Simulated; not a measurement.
MgRh:

```xyz
2
Lattice="3.0992 0.0000 0.0000 0.0000 3.0992 0.0000 0.0000 0.0000 3.0992" Properties=species:S:1:pos:R:3 pbc="T T T"
Rh    1.5496    1.5496    1.5496
Mg    0.0000    0.0000    0.0000
```

```yaml
Program: an electronic-structure code
Task: single point
Functional: PBE
Potentials_or_basis: all-electron LAPW, scalar-relativistic
Cutoff: 227 eV (chosen from the basis error)
Basis_error_allowed: 0.001 eV/atom
k_mesh: 9 × 9 × 9
Occupations: fermi-dirac, width 0.05 eV
Spin: no spin polarisation
```

On this cell: pressure 2.6 GPa; largest force zero by symmetry; band gap on the k mesh none (metal or under the smearing width).

The same run follows on a disturbed copy (atoms moved at random, drawn with an rms of 0.05 Å):

```
CELL_PARAMETERS angstrom
3.09920 0.00000 0.00000
0.00000 3.09920 0.00000
0.00000 0.00000 3.09920
ATOMIC_POSITIONS crystal
Rh 0.49260 0.53050 0.50730
Mg 0.00880 0.01840 0.99993
```

Problem. What does the disturbed cell give?

Solution. The energy (extrapolated to zero smearing) moves by +6.4 meV/atom; pressure 2.8 GPa; largest force 0.385 eV/Å; band gap on the k mesh none (metal or under the smearing width).

Forces on the atoms (eV/Å):
```
Rh   0.290 -0.217 -0.133
Mg  -0.290  0.217  0.133
```

Stress tensor (GPa, compression positive):
```
 2.70 -0.17 -0.11
-0.17  2.76  0.08
-0.11  0.08  2.81
```

Of two timed runs behind this (PBE single point; inputs of 2 atoms), the shorter needed 13 s of wall time and the longer 2.8 min, on one thread of Intel Xeon at 2.5 GHz (Skylake/Cascade Lake). Launch command: `dft run input.yaml --threads 1 --pin off --max-ram 3072MiB --backend cpu --events-out ev --progress --plain --runs-dir out`. The hosts were shared, so the times are rough. The program was a development build.
